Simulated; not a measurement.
**CaF₂ (Fm-3m), a vibration from a frozen displacement**

These are results of an electronic-structure code, DFT PBE, scalar-relativistic, plane waves, PAW, not measurements. The runs took a 420 eV cutoff, a Γ-centred 4×4×4 mesh and Gaussian smearing (0.05 eV). No spin polarisation. Energies are free energies at this smearing, counted from the undisturbed cell; pressure is positive in compression.

Zero of the scan (relaxed at this level):

```
CELL_PARAMETERS angstrom
5.51044 0.00000 0.00000
0.00000 -5.51044 0.00000
0.00000 0.00000 -5.51044
ATOMIC_POSITIONS crystal
Ca 0.00000 0.00000 0.00000
Ca 0.50000 0.50000 0.00000
Ca 0.50000 0.00000 0.50000
Ca 0.00000 0.50000 0.50000
F 0.25000 0.25000 0.25000
F 0.75000 0.75000 0.25000
F 0.75000 0.25000 0.75000
F 0.25000 0.75000 0.75000
F 0.75000 0.75000 0.75000
F 0.25000 0.25000 0.75000
F 0.25000 0.75000 0.25000
F 0.75000 0.25000 0.25000
```

Atom 5 (F) is moved by x along the Cartesian unit vector (0.707, 0.707, 0.000); the cell and all other atoms stay fixed. The cell's volume is 167.32 Å³; the moved atoms weigh 18.998 u together and the others 293.301 u. Some rows repeat others by symmetry and weren't run.

| x (Å) | ΔE (meV/cell) | total force on the moved atoms along the move (eV/Å) | pressure (GPa) |
| --- | --- | --- | --- |
| -0.4500 | 522.15 | 2.5882 | 1.3588 |
| -0.4050 | 413.64 | 2.2394 | 1.0890 |
| -0.3600 | 320.20 | 1.9180 | 0.8534 |
| -0.3150 | 240.64 | 1.6217 | 0.6508 |
| -0.2700 | 173.91 | 1.3476 | 0.4790 |
| -0.2250 | 119.07 | 1.0929 | 0.3367 |
| -0.1800 | 75.30 | 0.8545 | 0.2223 |
| -0.1350 | 41.96 | 0.6292 | 0.1347 |
| -0.0900 | 18.52 | 0.4139 | 0.0727 |
| 0.0000 | 0.00 | 0.0000 | 0.0236 |
| 0.0900 | 18.52 | -0.4139 | 0.0727 |
| 0.1350 | 41.96 | -0.6292 | 0.1347 |
| 0.1800 | 75.30 | -0.8545 | 0.2223 |
| 0.2250 | 119.07 | -1.0929 | 0.3367 |
| 0.2700 | 173.91 | -1.3476 | 0.4790 |
| 0.3150 | 240.64 | -1.6217 | 0.6508 |
| 0.3600 | 320.20 | -1.9180 | 0.8534 |
| 0.4050 | 413.64 | -2.2394 | 1.0890 |
| 0.4500 | 522.15 | -2.5882 | 1.3588 |

Q: What frequency belongs to this motion?

A: The force constant is k = −dF/dx = 4.599 eV/Å², from the parabola through x = -0.0900, 0 and 0.0900. In every cell the moved atoms swing against the rest, so the mass is μ = m₁m₂/(m₁ + m₂) = 17.843 u, and ν̃ = 521.5 cm⁻¹ × √(|k|/μ) = 265 cm⁻¹. The pattern needn't be a normal mode: ν̃² is then a weighted mean of the squared nonzero frequencies at the zone centre of this cell, taken without macroscopic field, so it lies between the lowest and the highest of them.

Q: How far does the harmonic law reach?

A: At x = -0.450 Å, kx²/2 = 465.68 meV against the computed 522.15 meV (+12.1 %): the well stiffens in this direction at large amplitude.

Q: The pressure changes with x². What does that say about the frequency under compression?

A: With E = k(V)x²/2, k ∝ V^(−2γ) and x scaling with the cell as V^(1/3), P − P0 = −∂E/∂V = (2γ − 2/3) ΔE/V. At x = 0.1350 Å, V(P − P0) = 167.32 × 0.11106 / 160.2 eV = 115.98 meV and ΔE = 41.96 meV, so γ = 1/3 + V(P − P0)/(2ΔE) = 1.72. This is the Grüneisen parameter of the motion under uniform scaling of the cell: shrinking the cell evenly by 1 % in volume raises the frequency by about 1.72 %.

Cost: 10 runs of about 3 core-minutes in all, on AMD EPYC 7R43 (Zen 3) (shared hosts).

The fluoride ion sits in a well that stiffens at large displacement, while the pressure on the fixed cell rises. Both trends fit an ionic crystal in which short-range Ca–F overlap repulsion grows steeply as the ion approaches a cation, outweighing the softer contact left behind. The same repulsion probably explains the positive Grüneisen parameter of 1.72: compression strengthens the restoring force, and vibration along this coordinate favours expansion, in line with fluorite's well-known positive thermal expansion.

The exact evenness of the curve doesn't mean that cubic anharmonicity is absent. The tetrahedral fluoride site lacks inversion symmetry and allows a cubic term in the product of the three Cartesian displacements, which vanishes along this line because one component stays zero. That term still allows a sideways force, growing with the square of the displacement, so the stiffening belongs to the straight path and a path free to bend could be softer. The scan doesn't give a barrier for fluoride hopping, since it never reaches a neighbouring vacant site.
